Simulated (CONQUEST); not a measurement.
# Ca3SnO (Pm-3m) in CONQUEST: notebook

One crystal, Ca3SnO, is run at these levels: BLYP, LDA-GTH; tasks: band structure.

Program: CONQUEST 1.3. These are calculated values, not measurements. Logs are shortened: lines on timing, memory, paths and dates and some standing lists are left out, and cuts for length are marked.

### Step 1. Starting point

It takes space group Pm-3m (No. 221, cubic). Conventional cell: a = 4.834 Å, b = 4.834 Å, c = 4.834 Å, α = 90.00°, β = 90.00°, γ = 90.00°. Around Sn (site symmetry m-3m) lie 12 Ca at 3.42 Å. Around Ca (site symmetry 4/mmm) lie 2 O at 2.42 Å. O (site symmetry m-3m) is surrounded by 6 Ca at 2.42 Å.

### Step 2. Band structure, BLYP (volume scaled by 1.15)

The input, Conquest_input:

```
IO.Title Ca3SnO
IO.Coordinates coords.dat
IO.FractionalAtomicCoords T
IO.Iprint 2
IO.Iprint_init 1
General.NumberOfSpecies 3
General.PseudopotentialType hamann
General.FunctionalType -106131
General.DifferentFunctional T
AtomMove.TypeOfRun static
AtomMove.FullStress T
Grid.GridCutoff 100
DM.SolutionMethod diagon
Diag.MPMesh F
Diag.kT 0.00367493
minE.SCTolerance 1e-6
Diag.SmearingType 1
Diag.MPOrder 2
SC.MaxIters 100
minE.SelfConsistent F
General.LoadRho T
Diag.KspaceLines T
Diag.NumKptLines 6
Diag.NumKpts 10
IO.writeDOS T
%block ChemicalSpeciesLabel
1 118.710 Sn
2 40.080 Ca
3 16.000 O
%endblock
%block Diag.KpointLines
0.000000 0.000000 0.000000
0.000000 0.500000 0.000000
0.000000 0.500000 0.000000
0.500000 0.500000 0.000000
0.500000 0.500000 0.000000
0.000000 0.000000 0.000000
0.000000 0.000000 0.000000
0.500000 0.500000 0.500000
0.500000 0.500000 0.500000
0.000000 0.500000 0.000000
0.500000 0.500000 0.000000
0.500000 0.500000 0.500000
%endblock
```

The input, coords.dat:

```
    9.5705771066     0.0000000000     0.0000000000
    0.0000000000     9.5705771066     0.0000000000
    0.0000000000     0.0000000000     9.5705771066
5
  0.0000000000   0.0000000000   0.0000000000 1 T T T
  0.0000000000   0.5000000000   0.5000000000 2 T T T
  0.5000000000   0.0000000000   0.5000000000 2 T T T
  0.5000000000   0.5000000000   0.0000000000 2 T T T
  0.5000000000   0.5000000000   0.5000000000 3 T T T
```

The input, Conquest_input (of the self-consistent run):

```
IO.Title Ca3SnO
IO.Coordinates coords.dat
IO.FractionalAtomicCoords T
IO.Iprint 2
IO.Iprint_init 1
General.NumberOfSpecies 3
General.PseudopotentialType hamann
General.FunctionalType -106131
General.DifferentFunctional T
AtomMove.TypeOfRun static
AtomMove.FullStress T
Grid.GridCutoff 100
DM.SolutionMethod diagon
Diag.MPMesh T
Diag.GammaCentred T
Diag.MPMeshX 5
Diag.MPMeshY 5
Diag.MPMeshZ 5
Diag.kT 0.00367493
minE.SCTolerance 1e-6
Diag.SmearingType 1
Diag.MPOrder 2
SC.MaxIters 100
IO.AtomChargeOutput T
IO.DumpChargeDensity T
%block ChemicalSpeciesLabel
1 118.710 Sn
2 40.080 Ca
3 16.000 O
%endblock
```

Potentials or basis: PseudoDojo NC PBE, SZ, grid cutoff 100 Ha.

On the command line:

```bash
Conquest   # self-consistent run
Conquest   # the run along the path, in the same folder
```

Log:

```text
Simulation cell dimensions:     9.5706 a0 x     9.5706 a0 x     9.5706 a0

      Atomic coordinates (a0)
         Atom         X         Y         Z  Species
            1    0.0000    0.0000    0.0000        1
            2    0.0000    4.7853    4.7853        2
            3    4.7853    0.0000    4.7853        2
            4    4.7853    4.7853    0.0000        2
            5    4.7853    4.7853    4.7853        3
    Using
        This calculation includes non-local pseudopotentials,
         with a maximum core radius of      9.72104605

    Job title: Ca3SnO
    Job to be run: static calculation

    Ground state search:
      Support functions represented with PAO basis
      1:1 PAO to SF mapping
      Non-spin-polarised electrons
      Solving for the K matrix using diagonalisation
      Using order  2 Methfessel-Paxton smearing

    Integration grid size:     48 x   48 x   48

    Integration grid spacing:  0.199 a0 x 0.199 a0 x 0.199 a0

    Number of species:  3
    --------------------------------------------------------
    |   #  mass (au)  Charge (e)  SF Rad (a0)  NSF  Label  |
    --------------------------------------------------------
    |   1    118.710      14.000        7.975    9  Sn     |
    |   2     40.080      10.000        9.969    5  Ca     |
    |   3     16.000       6.000        5.184    4  O      |
    --------------------------------------------------------

    LibXC version:  6. 2. 2
    Using the GGA functional Becke 88
    Using the GGA functional Lee, Yang & Parr

           radial cut-off to be used is taken to be max PAO cut-off radius for this species:    7.583710

           greatest ang. mom. for making density from PAOs:  2

           radial cut-off to be used is taken to be max PAO cut-off radius for this species:    9.721046

           greatest ang. mom. for making density from PAOs:  1

           radial cut-off to be used is taken to be max PAO cut-off radius for this species:    4.914330

           greatest ang. mom. for making density from PAOs:  1
    Minimum blocs/proc is     1728. Maximum blocs/proc is     1728
    set_atom_dens: In set_atomic_density, electrons :      50.000000000000
 matrix_size & matrix_size_padH =           28          28

    Screened ion int: energy:    -156.377000375212 Ha

          Harris-Foulkes Energy            :      -210.874208317990906 Ha
          GroundState Energy (kT --> 0)    :      -210.874303411545185 Ha
          Free Energy (E-TS)               :      -210.874335109396611 Ha
          DFT Total Energy                 :      -210.903521526998503 Ha
          Total number of electrons        :        50.000055554432414
      | Number of electrons      =        50.000056
      |* band energy as 2Tr[K.H] =       -41.940857534794191 Ha
      |  screened ion-ion energy =      -156.377000375211537 Ha
      |  Ha correction           =        -2.205601996037269 Ha
      |  XC correction           =       -10.350748411947908 Ha
      | GS Energy with kT -> 0   =      -210.874303411545185 Ha
      | Free Energy as E-TS      =      -210.874335109396611 Ha
      |* Harris-Foulkes energy   =      -210.874208317990906 Ha
      |* DFT total energy        =      -210.903521526998503 Ha
      |  estimated accuracy      =         0.029313209007597 Ha
    get_E_and_F: Change in energy during last step of electronic optimisation:  0.00000E+00

    BIBLIOGRAPHY: Please consider citing the following references in the conquest.bib file

    CONQUEST:         Bowler2002pt, Miyazaki2004, Nakata2020
    Basis:            Bowler2019
    DM:               Bowler:2006xr
    Pseudopotentials: Hamann2013, Bowler2019
    XC references from LibXC:
      C. Lee, W. Yang, and R. G. Parr.,  Phys. Rev. B 37, 785 (1988)

    Warnings written to file Conquest_warnings; please check
```

It took 4.2 s on 1 thread of Intel Xeon Platinum 8488C (Sapphire Rapids), shared host; peak memory 0.27 GiB.

Results:

```yaml
Band_gap_along_the_path: none (metal or under the smearing width)
```

Levels at the corners of the path, in eV from the Fermi level:
| point | band 22 | band 23 | band 24 | band 25 | band 26 | band 27 | band 28 |
| --- | --- | --- | --- | --- | --- | --- | --- |
| Γ | -2.45 | -0.02 | -0.02 | -0.02 | 0.25 | 0.70 | 0.70 |
| X | -2.30 | -2.30 | -0.15 | -0.15 | 2.36 | 3.60 | 4.73 |
| M | -2.32 | -1.58 | -1.58 | -0.56 | -0.03 | 6.29 | 6.29 |
| Γ | -2.45 | -0.02 | -0.02 | -0.02 | 0.25 | 0.70 | 0.70 |
| R | -4.62 | -1.72 | -1.72 | -1.72 | 1.81 | 1.81 | 1.81 |
| X | -2.30 | -2.30 | -0.15 | -0.15 | 2.36 | 3.60 | 4.73 |
| M | -2.32 | -1.58 | -1.58 | -0.56 | -0.03 | 6.29 | 6.29 |
| R | -4.62 | -1.72 | -1.72 | -1.72 | 1.81 | 1.81 | 1.81 |

Caveat: the atomic basis is small; spin-orbit coupling is left out, which moves the levels of the heavy elements; the basis of atomic orbitals isn't converged, which shifts pressures, moduli and gaps.

### Step 3. Band structure, LDA-GTH

Conquest_input: that of step 2 with these lines changed.

```diff
@@ -7,3 +7,4 @@
 General.PseudopotentialType hamann
-General.FunctionalType -106131
+General.DistanceUnits A
+General.FunctionalType 2
 General.DifferentFunctional T
@@ -11,9 +12,9 @@
 AtomMove.FullStress T
-Grid.GridCutoff 100
+Grid.GridCutoff 120
 DM.SolutionMethod diagon
 Diag.MPMesh F
-Diag.kT 0.00367493
+Diag.kT 0.00734986
 minE.SCTolerance 1e-6
 Diag.SmearingType 1
-Diag.MPOrder 2
+Diag.MPOrder 1
 SC.MaxIters 100
@@ -23,3 +24,3 @@
 Diag.NumKptLines 6
-Diag.NumKpts 10
+Diag.NumKpts 6
 IO.writeDOS T
```

coords.dat: that of step 2 with these lines changed.

```diff
@@ -1,4 +1,4 @@
-    9.5705771066     0.0000000000     0.0000000000
-    0.0000000000     9.5705771066     0.0000000000
-    0.0000000000     0.0000000000     9.5705771066
+    4.8340000000     0.0000000000     0.0000000000
+    0.0000000000     4.8340000000     0.0000000000
+    0.0000000000     0.0000000000     4.8340000000
 5
```

Conquest_input (of the self-consistent run): that of step 2 with these lines changed.

```diff
@@ -7,3 +7,4 @@
 General.PseudopotentialType hamann
-General.FunctionalType -106131
+General.DistanceUnits A
+General.FunctionalType 2
 General.DifferentFunctional T
@@ -11,3 +12,3 @@
 AtomMove.FullStress T
-Grid.GridCutoff 100
+Grid.GridCutoff 120
 DM.SolutionMethod diagon
@@ -18,6 +19,6 @@
 Diag.MPMeshZ 5
-Diag.kT 0.00367493
+Diag.kT 0.00734986
 minE.SCTolerance 1e-6
 Diag.SmearingType 1
-Diag.MPOrder 2
+Diag.MPOrder 1
 SC.MaxIters 100
```

Potentials or basis: PseudoDojo NC LDA, DZP, grid cutoff 120 Ha.

On the command line:

```bash
Conquest   # self-consistent run
Conquest   # the run along the path, in the same folder
```

Log:

```text
Simulation cell dimensions:     4.8340 A  x     4.8340 A  x     4.8340 A

      Atomic coordinates (A )
         Atom         X         Y         Z  Species
            1    0.0000    0.0000    0.0000        1
            2    0.0000    4.5675    4.5675        2
            3    4.5675    0.0000    4.5675        2
            4    4.5675    4.5675    0.0000        2
            5    4.5675    4.5675    4.5675        3

WARNING: matrix size is a prime number      73

WARNING: prime: set block_size_c = block_size_r = 1

    Using
        This calculation includes non-local pseudopotentials,
         with a maximum core radius of      9.72104605

    Job title: Ca3SnO
    Job to be run: static calculation

    Ground state search:
      Support functions represented with PAO basis
      1:1 PAO to SF mapping
      Non-spin-polarised electrons
      Solving for the K matrix using diagonalisation
      Using order  1 Methfessel-Paxton smearing

    Integration grid size:     48 x   48 x   48

    Integration grid spacing:  0.101 A  x 0.101 A  x 0.101 A

    Number of species:  3
    --------------------------------------------------------
    |   #  mass (au)  Charge (e)  SF Rad (A )  NSF  Label  |
    --------------------------------------------------------
    |   1    118.710      14.000        4.129   18  Sn     |
    |   2     40.080      10.000        5.338   14  Ca     |
    |   3     16.000       6.000        2.719   13  O      |
    --------------------------------------------------------

    The functional used will be LDA GTH96

           radial cut-off to be used is taken to be max PAO cut-off radius for this species:    7.493784

           greatest ang. mom. for making density from PAOs:  2

           radial cut-off to be used is taken to be max PAO cut-off radius for this species:    9.721046

           greatest ang. mom. for making density from PAOs:  2

           radial cut-off to be used is taken to be max PAO cut-off radius for this species:    4.856058

           greatest ang. mom. for making density from PAOs:  2
    Minimum blocs/proc is     1728. Maximum blocs/proc is     1728
    set_atom_dens: In set_atomic_density, electrons :      50.000000000000
 matrix_size & matrix_size_padH =           73          73

    Screened ion int: energy:    -155.759433148265 Ha

          Harris-Foulkes Energy            :      -211.274772147067097 Ha
          GroundState Energy (kT --> 0)    :      -211.274910954901827 Ha
          Free Energy (E-TS)               :      -211.274980358819192 Ha
          DFT Total Energy                 :      -211.243665729745857 Ha
          Total number of electrons        :        50.000137824876745
      | Number of electrons      =        50.000138
      |* band energy as 2Tr[K.H] =       -45.694303618379486 Ha
      |  screened ion-ion energy =      -155.759433148265174 Ha
      |  Ha correction           =        -0.215868341850645 Ha
      |  XC correction           =        -9.605167038571782 Ha
      | GS Energy with kT -> 0   =      -211.274910954901827 Ha
      | Free Energy as E-TS      =      -211.274980358819192 Ha
      |* Harris-Foulkes energy   =      -211.274772147067097 Ha
      |* DFT total energy        =      -211.243665729745857 Ha
      |  estimated accuracy      =        -0.031106417321240 Ha
    get_E_and_F: Change in energy during last step of electronic optimisation:  0.00000E+00

    BIBLIOGRAPHY: Please consider citing the following references in the conquest.bib file

    CONQUEST:         Bowler2002pt, Miyazaki2004, Nakata2020
    Basis:            Bowler2019
    DM:               Bowler:2006xr
    Pseudopotentials: Hamann2013, Bowler2019

    Warnings written to file Conquest_warnings; please check
```

Wall time 13 s (1 thread of Intel Xeon Platinum 8488C (Sapphire Rapids), shared host); peak memory 0.71 GiB.

Results:

- Band gap along the path: none (metal or under the smearing width)

Levels at the corners of the path, in eV from the Fermi level:
| point | band 21 | band 22 | band 23 | band 24 | band 25 | band 26 | band 27 | band 28 | band 29 | band 30 |
| --- | --- | --- | --- | --- | --- | --- | --- | --- | --- | --- |
| Γ | -4.20 | -4.20 | -0.16 | -0.16 | 0.07 | 0.07 | 0.07 | 0.61 | 0.61 | 0.61 |
| X | -4.31 | -4.31 | -3.28 | -0.93 | -0.93 | 0.96 | 1.14 | 2.29 | 2.59 | 2.63 |
| M | -5.35 | -4.44 | -2.30 | -2.30 | -1.04 | 1.37 | 1.90 | 1.90 | 2.14 | 2.14 |
| Γ | -4.20 | -4.20 | -0.16 | -0.16 | 0.07 | 0.07 | 0.07 | 0.61 | 0.61 | 0.61 |
| R | -5.41 | -5.41 | -1.63 | -1.63 | -1.63 | 0.86 | 0.86 | 0.86 | 2.51 | 2.51 |
| X | -4.31 | -4.31 | -3.28 | -0.93 | -0.93 | 0.96 | 1.14 | 2.29 | 2.59 | 2.63 |
| M | -5.35 | -4.44 | -2.30 | -2.30 | -1.04 | 1.37 | 1.90 | 1.90 | 2.14 | 2.14 |
| R | -5.41 | -5.41 | -1.63 | -1.63 | -1.63 | 0.86 | 0.86 | 0.86 | 2.51 | 2.51 |

Caveat: the log labels positions in bohr as Å; spin-orbit coupling is left out, which moves the levels of the heavy elements; the basis of atomic orbitals isn't converged, which shifts pressures, moduli and gaps.
